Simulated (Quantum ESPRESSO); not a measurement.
# MgS (Niningerite) (Fm-3m) in Quantum ESPRESSO: notebook, part 3 of 3

Quantum ESPRESSO 7.5.

## (5) Phonons, LDA

Input file pw.in:

```
&CONTROL
  calculation = 'scf'
  prefix = 'pwscf'
  outdir = './tmp'
  pseudo_dir = './pseudo'
  tprnfor = .true.
  tstress = .true.
  disk_io = 'low'
/
&SYSTEM
  ibrav = 0
  nat = 2
  ntyp = 2
  ecutwfc = 36
  ecutrho = 216
  nbnd = 14
  occupations = 'smearing'
  smearing = 'fd'
  degauss = 0.00367493
/
&ELECTRONS
  conv_thr = 4d-10
  electron_maxstep = 120
  mixing_beta = 0.5
/
ATOMIC_SPECIES
S     32.0600 S.LDA_PW-JTH.UPF
Mg    24.3050 Mg.LDA_PW-JTH.UPF
CELL_PARAMETERS angstrom
   0.0000000000    2.6016500000    2.6016500000
   2.6016500000    0.0000000000    2.6016500000
   2.6016500000    2.6016500000    0.0000000000
ATOMIC_POSITIONS crystal
S      0.5000000000    0.5000000000    0.5000000000
Mg     0.0000000000    0.0000000000    0.0000000000
K_POINTS automatic
6 6 6 1 1 1
```

Input file relax.in:

```
&CONTROL
  calculation = 'vc-relax'
  prefix = 'pwscf'
  outdir = './tmp'
  pseudo_dir = './pseudo'
  tprnfor = .true.
  tstress = .true.
  disk_io = 'low'
  nstep = 40
  forc_conv_thr = 0.0001
  etot_conv_thr = 1d-06
/
&SYSTEM
  ibrav = 0
  nat = 2
  ntyp = 2
  ecutwfc = 36
  ecutrho = 216
  nbnd = 14
  occupations = 'smearing'
  smearing = 'fd'
  degauss = 0.00367493
/
&ELECTRONS
  conv_thr = 4d-10
  electron_maxstep = 120
  mixing_beta = 0.5
/
&IONS
  ion_dynamics = 'bfgs'
/
&CELL
  cell_dynamics = 'bfgs'
  press = 0
  press_conv_thr = 0.2
/
ATOMIC_SPECIES
S     32.0600 S.LDA_PW-JTH.UPF
Mg    24.3050 Mg.LDA_PW-JTH.UPF
CELL_PARAMETERS angstrom
   0.0000000000    2.6016500000    2.6016500000
   2.6016500000    0.0000000000    2.6016500000
   2.6016500000    2.6016500000    0.0000000000
ATOMIC_POSITIONS crystal
S      0.5000000000    0.5000000000    0.5000000000
Mg     0.0000000000    0.0000000000    0.0000000000
K_POINTS automatic
6 6 6 1 1 1
```

Input file scf2.in:

```
&CONTROL
  calculation = 'scf'
  prefix = 'pwscf'
  outdir = './tmp'
  pseudo_dir = './pseudo'
  tprnfor = .true.
  tstress = .true.
  disk_io = 'low'
/
&SYSTEM
  ibrav = 0
  nat = 2
  ntyp = 2
  ecutwfc = 36
  ecutrho = 216
  nbnd = 14
  occupations = 'fixed'
/
&ELECTRONS
  conv_thr = 1d-13
  electron_maxstep = 120
  mixing_beta = 0.5
  startingpot = 'file'
  startingwfc = 'file'
/
ATOMIC_SPECIES
S     32.0600 S.LDA_PW-JTH.UPF
Mg    24.3050 Mg.LDA_PW-JTH.UPF
CELL_PARAMETERS angstrom
   0.0000000000    2.5626053701    2.5626053701
   2.5626053701    0.0000000000    2.5626053701
   2.5626053701    2.5626053701    0.0000000000
ATOMIC_POSITIONS crystal
S      0.5000000000    0.5000000000    0.5000000000
Mg     0.0000000000    0.0000000000    0.0000000000
K_POINTS automatic
6 6 6 1 1 1
```

Input file ph.in:

```
phonons of MgS
&INPUTPH
  prefix = 'pwscf'
  outdir = './tmp'
  tr2_ph = 1d-16
  fildyn = 'dyn'
  niter_ph = 60
  alpha_mix(1) = 0.7
  epsil = .true.
/
0.0000000000 0.0000000000 0.0000000000
```

Input file dynmat.in:

```
&INPUT
  fildyn = 'dyn'
  asr = 'crystal'
  lperm = .true.
  filout = 'dynmat.disp'
  fileig = 'dynmat.eig'
/
```

Input file dynmat_lo.in:

```
&INPUT
  fildyn = 'dyn'
  asr = 'crystal'
  filout = 'dynmat_lo.disp'
  fileig = 'dynmat_lo.eig'
  q(1) = 0
  q(2) = 0
  q(3) = 1
/
```

Potentials or basis: JTH 2.0 LDA.

Launch:

```console
$ OMP_NUM_THREADS=1 pw.x -in pw.in > pw.out
$ OMP_NUM_THREADS=1 pw.x -in relax.in > relax.out
$ OMP_NUM_THREADS=1 pw.x -in scf2.in > scf2.out
$ OMP_NUM_THREADS=1 ph.x -in ph.in > ph.out
$ OMP_NUM_THREADS=1 dynmat.x -in dynmat.in > dynmat.out
$ OMP_NUM_THREADS=1 dynmat.x -in dynmat_lo.in > dynmat_lo.out
```

pw.out:

```text
This program is part of the open-source Quantum ESPRESSO suite
     for quantum simulation of materials; please cite
         "P. Giannozzi et al., J. Phys.:Condens. Matter 21 395502 (2009);
         "P. Giannozzi et al., J. Phys.:Condens. Matter 29 465901 (2017);
         "P. Giannozzi et al., J. Chem. Phys. 152 154105 (2020);
     in publications or presentations arising from this work. More details at

     file S.LDA_PW-JTH.UPF: wavefunction(s)  3S 0S 3P 0P renormalized
     file Mg.LDA_PW-JTH.UPF: wavefunction(s)  3P renormalized
     Message from routine setup:
     using ibrav=0 with symmetry is DISCOURAGED, use correct ibrav instead

     G-vector sticks info
     --------------------
     sticks:   dense  smooth     PW     G-vecs:    dense   smooth      PW
     Sum         721     475    163                12675     6879    1363

     Using Slab Decomposition

     bravais-lattice index     =            0
     lattice parameter (alat)  =       6.9528  a.u.
     unit-cell volume          =     237.6694 (a.u.)^3
     number of atoms/cell      =            2
     number of atomic types    =            2
     number of electrons       =        16.00
     number of Kohn-Sham states=           14
     kinetic-energy cutoff     =      36.0000  Ry
     charge density cutoff     =     216.0000  Ry
     scf convergence threshold =      4.0E-10
     mixing beta               =       0.5000
     number of iterations used =            8  plain     mixing
     Exchange-correlation= SLA PW NOGX NOGC
                           (   1   4   0   0   0   0   0)

     celldm(1)=   6.952848  celldm(2)=   0.000000  celldm(3)=   0.000000
     celldm(4)=   0.000000  celldm(5)=   0.000000  celldm(6)=   0.000000

     crystal axes: (cart. coord. in units of alat)
               a(1) = (   0.000000   0.707107   0.707107 )
               a(2) = (   0.707107   0.000000   0.707107 )
               a(3) = (   0.707107   0.707107   0.000000 )

     reciprocal axes: (cart. coord. in units 2 pi/alat)
               b(1) = ( -0.707107  0.707107  0.707107 )
               b(2) = (  0.707107 -0.707107  0.707107 )
               b(3) = (  0.707107  0.707107 -0.707107 )

     PseudoPot. # 1 for S  read from file:
     S.LDA_PW-JTH.UPF
     Pseudo is Projector augmented-wave + core cor, Zval =  6.0
     Generated using ATOMPAW code
     Shape of augmentation charge: SINC**2
     Using radial grid of  999 points,  4 beta functions with:
                l(1) =   0
                l(2) =   0
                l(3) =   1
                l(4) =   1
     Q(r) pseudized with 0 coefficients

     PseudoPot. # 2 for Mg read from file:
     Mg.LDA_PW-JTH.UPF
[... 25 lines left out ...]
        k(    2) = (   0.1767767   0.1767767  -0.0589256), wk =   0.0555556
        k(    3) = (   0.2946278   0.2946278  -0.1767767), wk =   0.0555556
        k(    4) = (  -0.2946278  -0.2946278   0.4124790), wk =   0.0555556
        k(    5) = (  -0.1767767  -0.1767767   0.2946278), wk =   0.0555556
        k(    6) = (  -0.0589256  -0.0589256   0.1767767), wk =   0.0555556
[... 20 lines left out ...]
        k(   27) = (   0.2946278   0.2946278   0.2946278), wk =   0.0185185
        k(   28) = (  -0.2946278  -0.2946278   0.8838835), wk =   0.0555556

     Dense  grid:    12675 G-vectors     FFT dimensions: (  36,  36,  36)

     Smooth grid:     6879 G-vectors     FFT dimensions: (  27,  27,  27)

     Check: negative core charge=   -0.000008

     Initial potential from superposition of free atoms

     starting charge      15.9991, renormalised to      16.0000

     negative rho (up, down):  4.685E-02 0.000E+00
     Starting wfcs are   16 randomized atomic wfcs

     Self-consistent Calculation

     iteration #  1     ecut=    36.00 Ry     beta= 0.50
     Davidson diagonalization with overlap
     ethr =  1.00E-02,  avg # of iterations =  5.8

     Threshold (ethr) on eigenvalues was too large:
     Diagonalizing with lowered threshold

     Davidson diagonalization with overlap
     ethr =  5.53E-04,  avg # of iterations =  1.3

     negative rho (up, down):  5.164E-02 0.000E+00
[... 58 lines left out ...]
     iteration #  8     ecut=    36.00 Ry     beta= 0.50
     Davidson diagonalization with overlap
     ethr =  1.93E-11,  avg # of iterations =  2.3

     negative rho (up, down):  5.392E-02 0.000E+00

     End of self-consistent calculation

          k = 0.0589 0.0589 0.0589 (   881 PWs)   bands (ev):

   -67.2592 -34.6736 -34.6732 -34.6732  -5.8730   6.1602   6.6604   6.6604
    10.6337  14.3129  14.6512  14.6512  16.5036  16.5036
[... 73 lines left out ...]
   -67.2588 -34.6786 -34.6756 -34.6752  -4.2699   2.5719   4.7506   5.0655
     9.5822  11.2735  17.9324  18.1841  19.5417  20.7617

          k =-0.5303 0.1768-0.0589 (   868 PWs)   bands (ev):

   -67.2589 -34.6780 -34.6756 -34.6749  -4.4731   2.8633   4.5765   5.1920
    10.8243  12.4978  15.1854  16.8470  18.8762  21.3460

          k =-0.4125 0.0589 0.0589 (   859 PWs)   bands (ev):
[... 51 lines left out ...]
   -67.2589 -34.6787 -34.6749 -34.6741  -4.4955   2.1559   4.9244   5.8965
    11.8158  12.9958  14.1822  16.5223  19.1170  19.3692

     the Fermi energy is     7.9252 ev

!    total energy              =    -203.77446434 Ry
     total all-electron energy =      -203.774464 Ry
     estimated scf accuracy    <          3.5E-10 Ry
     smearing contrib. (-TS)   =      -0.00000000 Ry
     internal energy E=F+TS    =    -203.77446434 Ry

     The total energy is F=E-TS. E is the sum of the following terms:
     one-electron contribution =    -100.28154839 Ry
     hartree contribution      =      31.41608841 Ry
     xc contribution           =     -19.19704156 Ry
     ewald contribution        =     -76.71347655 Ry
     one-center paw contrib.   =     -38.99848624 Ry

     convergence has been achieved in   8 iterations

     negative rho (up, down):  5.392E-02 0.000E+00

     Forces acting on atoms (cartesian axes, Ry/au):

     atom    1 type  1   force =    -0.00000000   -0.00000000    0.00000000
     atom    2 type  2   force =     0.00000000    0.00000000   -0.00000000

     Total force =     0.000000     Total SCF correction =     0.000000

     Computing stress (Cartesian axis) and pressure

     negative rho (up, down):  5.392E-02 0.000E+00
          total   stress  (Ry/bohr**3)                   (kbar)     P=      -35.44
  -0.00024091   0.00000000   0.00000000          -35.44        0.00        0.00
   0.00000000  -0.00024091   0.00000000            0.00      -35.44        0.00
   0.00000000   0.00000000  -0.00024091            0.00        0.00      -35.44

=------------------------------------------------------------------------------=
   JOB DONE.
=------------------------------------------------------------------------------=
```

relax.out:

```text
This program is part of the open-source Quantum ESPRESSO suite
     for quantum simulation of materials; please cite
         "P. Giannozzi et al., J. Phys.:Condens. Matter 21 395502 (2009);
         "P. Giannozzi et al., J. Phys.:Condens. Matter 29 465901 (2017);
         "P. Giannozzi et al., J. Chem. Phys. 152 154105 (2020);
[... 1666 lines left out ...]
  -0.00000000  -0.00000596   0.00000000           -0.00       -0.88        0.00
  -0.00000000   0.00000000  -0.00000596           -0.00        0.00       -0.88

=------------------------------------------------------------------------------=
   JOB DONE.
=------------------------------------------------------------------------------=
```

Wall time 2 min (1 thread of Arm Neoverse V2, shared host); peak memory 0.06 GiB.

Results:

```
Free energy                                             : -2772.5068 eV
Relaxed volume                                          : 16.83 Å³/atom
Relaxed cell                                            : a = 3.624 Å, b = 3.624 Å, c = 3.624 Å, α = 60.00°, β = 60.00°, γ = 60.00°
Space group after relaxing (to 0.05 Å)                  : Fm-3m (No. 225)
Pressure after relaxing                                 : -0.1 GPa
Electronic dielectric tensor (diagonal)                 : 5.56
Born charges (mean of the diagonal)                     : S -2.29; Mg +2.29 e
Highest phonon frequency at Γ, LO-TO splitting left out : 256 cm⁻¹
Static dielectric tensor (diagonal)                     : 14.02
```

The path:
```csv
step,energy change (eV),largest force (eV/Å),pressure (GPa),volume (Å³)
1,0.0000,0.0000,-3.54,35.22
2,-0.0115,0.0000,-2.23,34.59
3,-0.0181,0.0000,0.01,33.65
4,-0.0181,0.0000,0.00,33.66
```

Final structure:
```
S Mg
1.0
     0.00000    2.56261    2.56261
     2.56261    0.00000    2.56261
     2.56261    2.56261    0.00000
S Mg
1 1
Direct
  0.50000 0.50000 0.50000
  0.00000 0.00000 0.00000
```

Levels at points of the mesh, in eV from the valence-band top:
| k point | band 5 | band 6 | band 7 | band 8 | band 9 | band 10 | band 11 | band 12 |
| --- | --- | --- | --- | --- | --- | --- | --- | --- |
| (0.08, 0.08, 0.08) | -12.79 | -0.51 | 0.00 | 0.00 | 4.33 | 7.64 | 7.97 | 7.97 |

Phonon frequencies in cm⁻¹ (negative: imaginary):
| q point | frequencies |
| --- | --- |
| (0.000, 0.000, 0.000) | 3 3 3 256 256 256 |

Electronic dielectric tensor:
```
5.56 0.00 0.00
0.00 5.56 0.00
0.00 0.00 5.56
```

Born effective charge tensors (e):
atom 1, S
```
-2.29  0.00  0.00
 0.00 -2.29  0.00
 0.00  0.00 -2.29
```
atom 2, Mg
```
2.29 0.00 0.00
0.00 2.29 0.00
0.00 0.00 2.29
```

Optical modes at Γ, degenerate ones joined, polar ones without the macroscopic field:
```
cm⁻¹  components  symmetry  active in  IR intensity, summed ((D/Å)²/amu)
 256           3       T1u         IR                              26.23
```

Zone-centre frequencies without and with the macroscopic field along z (cm⁻¹):
```tsv
	optical modes in rising order
without	256 256 256
with the field	256 256 406
```

Static dielectric tensor, electrons and zone-centre modes:
```
14.02  0.00  0.00
 0.00 14.02  0.00
 0.00  0.00 14.02
```

Caveat: the cutoff is low for these files, which shifts pressure and relaxed volume.

## (6) Summary

```csv
task,level,potentials or basis,cell,k mesh,cutoff (eV),smearing,SCF threshold,share of exact exchange,q mesh for exact exchange,cutoff for exact exchange,form of the LDA correlation,mesh quality,pressure (GPa)
phonons,PBEsol,GBRV 1.5 PBEsol,relaxed,"6 × 6 × 6, shifted",612,fermi-dirac 0.05 eV,4e-10 Ry,-,-,-,-,not flagged,0.0
phonons,PBE,SSSP 1.3 efficiency PBE,relaxed,"6 × 6 × 6, shifted",748,fermi-dirac 0.05 eV,4e-10 Ry,-,-,-,-,not flagged,0.0
single point,PBE0-EpsX,SG15 PBE 1.2,as given,6 × 6 × 6,952,fixed,1e-07 Ry,0.1866,3 × 3 × 3,1904.8 eV,-,coarse,-
phonons,LDA,JTH 2.0 LDA,relaxed,"6 × 6 × 6, shifted",490,fermi-dirac 0.05 eV,4e-10 Ry,-,-,-,PW92,not flagged,-0.1
```

Alike in all rows: no spin polarisation.

Caveats: some runs use coarse meshes; the potentials were made for another functional, which shifts forces and pressure (some runs); exact exchange is sampled on a thinner mesh than the levels, which widens gaps by tenths of an eV, so levels and gap aren't listed (some runs); this program's forces and stress for hybrids aren't reliable and aren't listed (some runs); the cutoff is low for these files, which shifts pressure and relaxed volume (some runs).

Total energies depend on the potentials used, so only differences within one code and one set of settings carry meaning.
